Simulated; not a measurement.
**MnAl: straining the crystal, equal strain of all cell vectors**

An exercise on one series of results from a longer session: the logs are not shown, and one member is left open.

Computed with an electronic-structure code (DFT PBEsol, scalar-relativistic, plane waves, PAW, unless a step's input says otherwise).

2 further runs of the same task are left out: 2 set aside as unsound or not needed.

## The structure to begin with

The structure is tetragonal, space group P4/mmm (No. 123). Conventional cell: a = 2.733 Å, b = 2.733 Å, c = 3.409 Å, α = 90.00°, β = 90.00°, γ = 90.00°. Around Mn (site symmetry 4/mmm) lie 8 Al at 2.58 Å and 4 Mn at 2.73 Å. Al (site symmetry 4/mmm) has 8 Mn at 2.58 Å and 4 Al at 2.73 Å as nearest neighbours.

Structure file:

```xyz
2
Lattice="2.7331 0.0000 0.0000 0.0000 2.7331 0.0000 0.0000 0.0000 3.4086" Properties=species:S:1:pos:R:3 pbc="T T T"
Mn    1.3666    1.3666    1.7043
Al    0.0000    0.0000    0.0000
```

It goes back to an entry of the Materials Project.

This cell was relaxed beforehand with the same method: volume 12.73 Å³/atom, gap on the mesh none (metal), site moments up to 2.2 μB.

The unstrained cell comes from an earlier run at this level (2 atoms, E(σ→0) -4393.7505 eV, gap none (metal)).

The first run:

input.yaml

```yaml
crystal:
  lattice:
    - [2.7058000602, 0.0, 0.0]
    - [0.0, 2.7058000602, 0.0]
    - [0.0, 0.0, 3.3745259607]
  atoms:
    - { symbol: Mn, position: [0.5, 0.5, 0.5], spin: 2.43 }
    - { symbol: Al, position: [0.0, 0.0, 0.0] }
basis:
  ecutwfc: 420
kpoints:
  mp_grid: { grid: [16, 16, 12] }
hamiltonian:
  xc: pbesol
scf:
  occupations: { method: gaussian, width: 0.1 }
output:
  forces: true
  stress: true
  eigenvalues: true
  populations: true
magnetization:
  spin_polarized: true
```

Among the steps run: Strain -1.0 %; Strain +1.0 %; The cell strained by -2.0 %; Strain +2.0 %; Strain -3.0 %; Strain +3.0 %.

One of the session's tables, all rows but one given; the rest of the session is left out.

Lengths are those of the vectors of the cell that was run; stresses in GPa:

| strain (%) | ΔE (meV/atom) | a (Å) | b (Å) | c (Å) | moment (μB/cell) |
| --- | --- | --- | --- | --- | --- |
| -3.0 | 53.6 | 2.651 | 2.651 | 3.306 | 2.10 |
| -2.0 | 22.9 | 2.678 | 2.678 | 3.340 | 2.15 |
| -1.0 | 5.5 | 2.706 | 2.706 | 3.375 | 2.19 |
| +0.0 | 0.0 | 2.733 | 2.733 | 3.409 | 2.24 |
| +1.0 | ? | ? | ? | ? | ? |
| +2.0 | 20.0 | 2.788 | 2.788 | 3.477 | 2.34 |
| +3.0 | 43.3 | 2.815 | 2.815 | 3.511 | 2.39 |

**Question.** Estimate the row for strain (%) = +1.0.

Worked estimate for «ΔE (meV/atom)». A straight line through the neighbours (0.0, 0.0) and (2.0, 20.0) gives 0.0 + (20.0 − 0.0) × (1.0 − 0.0) / (2.0 − 0.0) = 10.0; a parabola fitted to 4 rows on both sides gives 5.2.

**Answer.** ΔE (meV/atom): 5.2; a (Å): 2.760; b (Å): 2.760; c (Å): 3.443; moment (μB/cell): 2.29. In «ΔE (meV/atom)» the line misses by +4.8 and the parabola by 0.0.

ΔE is over the unstrained cell. Stress in GPa, positive in compression, on the Cartesian axes of the input. 

Wall-clock times with 2 atoms in the input: PBEsol single point (7 runs), 17 to 37 s each; PBEsol cell relaxation, 1.8 min. They ran on one thread (processor not recorded). This isn't a like-for-like benchmark. The program was a development build.
